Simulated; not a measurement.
Runs of the program on LaCu2. It takes space group P6/mmm (No. 191, hexagonal). The conventional cell has a = 4.345 Å, b = 4.345 Å, c = 3.819 Å, α = 90.00°, β = 90.00°, γ = 120.00°. Around La (site symmetry 6/mmm) lie 12 Cu at 3.15 Å. Cu (site symmetry -6m2) has 3 Cu at 2.51 Å as nearest neighbours.

| task | level | potentials or basis | spin | U | k mesh | cutoff (eV) | smearing | optics k mesh | broadening | start of the occupations | double counting | hubbard projectors | basis error allowed | other keys | gap on the mesh (eV) | pressure (GPa) | moment (μB) |
| --- | --- | --- | --- | --- | --- | --- | --- | --- | --- | --- | --- | --- | --- | --- | --- | --- | --- |
| optical spectrum | BLYP+D3(BJ) | all-electron LAPW, Dirac moment of small components | collinear, ferrimagnetic start | - | 7 × 7 × 7 | 308 | fermi-dirac 0.1 eV | 7 × 7 × 7 | 0.1 eV | - | - | - | 0.001 eV/atom | - | none | - | 0.00 |
| single point | PBE | all-electron LAPW, scalar-relativistic | off | - | 5 × 5 × 5 | 272 | fermi-dirac 0.03 eV | - | - | - | - | - | 0.003 eV/atom | - | none | 0.2 | - |
| atomic charges | LDA+U | all-electron LAPW, scalar-relativistic | off | Cu d U = 4.5 eV, La f U = 8 eV | 7 × 7 × 7 | 308 | fermi-dirac 0.1 eV | - | - | auto | fll | atomic | 0.001 eV/atom | - | none | -2.8 | - |
| density of states | PBE-PBEsol | all-electron LAPW, point nuclei | non-collinear, antiferromagnetic start | - | 5 × 5 × 5 | 331 | methfessel-paxton 0.15 eV | - | - | - | - | - | 0.0005 eV/atom | scf.occupations.method = methfessel_paxton; … | none | (a) | 0.00 |

Alike in all rows: cell as given.

Question: Fill in the values left out.

Answer: (a) 0.9.

Caveats: the starting moments weren't kept (some runs); the k mesh is thin for a metal, which can move the energy by tens of meV per atom (some runs); local fields are left out (some runs); spectra need much finer meshes, so this one isn't converged (some runs); independent-particle spectra lack excitons (some runs); the intraband (Drude) part of a metal's response may be missing (some runs); pairwise dispersion overbinds metals, which lowers pressure and volume (some runs).

A k mesh can miss the band edges, and the runs leave out spin-orbit coupling on La.

A gap of «none» marks a metal or a gap under the smearing width.

Cost: 4 timed runs behind this (inputs of 3 atoms) needed 18 s to 4 min of wall time each, on 4 threads of Intel Xeon at 2.5 GHz (Skylake/Cascade Lake). Among them: PBE single point, 18 s. Launch command: `dft run input.yaml --threads 4 --pin off --max-ram 12288MiB --backend cpu --events-out ev --progress --plain --runs-dir out`. The hosts were shared, so the times are rough. The program was a development build.
